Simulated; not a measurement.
Crystal: Mn3Si.

```
CELL_PARAMETERS angstrom
0.00000 2.86100 2.86100
2.86100 0.00000 2.86100
2.86100 2.86100 0.00000
ATOMIC_POSITIONS crystal
Mn 0.75000 0.75000 0.75000
Mn 0.25000 0.25000 0.25000
Mn 0.50000 0.50000 0.50000
Si 0.00000 0.00000 0.00000
```

| Property | Result |
| --- | --- |
| Program | unnamed code |
| Task | relaxation of cell and atoms |
| Functional | revPBE |
| Potentials or basis | built-in PAW |
| Cutoff | 420 eV (not typed: the program's choice for these potentials) |
| k mesh | 8 × 8 × 8 |
| Occupations | fermi-dirac, width 0.05 eV |
| Spin | collinear spin, ferromagnetic start |
| Starting moments | [4.0, 4.0, 4.0, 0.0] μB |

At the start: volume 11.71 Å³/atom.

**Question.** How do energy, volume and symmetry change on relaxing?

**Answer.** It ends after 5 steps and the volume is 11.44 Å³/atom (-2.3 %); space group Fm-3m (No. 225, to 0.05 Å); moment 1.01 μB per cell.

The path:
```csv
step,energy change (eV),largest force (eV/Å),volume (Å³)
1,0.0000,0.0000,46.84
2,-0.0140,0.0000,46.12
3,-0.0161,0.0000,45.73
4,-0.0161,0.0000,45.74
5,-0.0156,0.0000,45.74
```

Final structure:
```
CELL_PARAMETERS angstrom
0.00000 2.83853 2.83853
2.83853 0.00000 2.83853
2.83853 2.83853 0.00000
ATOMIC_POSITIONS crystal
Mn 0.75000 0.75000 0.75000
Mn 0.25000 0.25000 0.25000
Mn 0.50000 0.50000 0.50000
Si 0.00000 0.00000 0.00000
```

Caveat: the plane-wave basis is chosen anew once the cell has moved, so the energies of steps on either side of that aren't comparable; the PAW data sets come from PBE, with cores solved anew for the run's functional, which leaves a small shift of forces and pressure; the starting moments weren't kept.

The revPBE cell relaxation behind this (4 atoms in its input) needed 9.6 s of wall time on 2 threads of Intel Xeon 6975P-C (Granite Rapids), with a peak memory of 0.47 GiB. The command was `dft run input.yaml --threads 2 --pin off --max-ram 5632MiB --backend cpu --events-out ev --progress --plain --runs-dir out`. The host was shared, so the time is rough. The program was a development build.
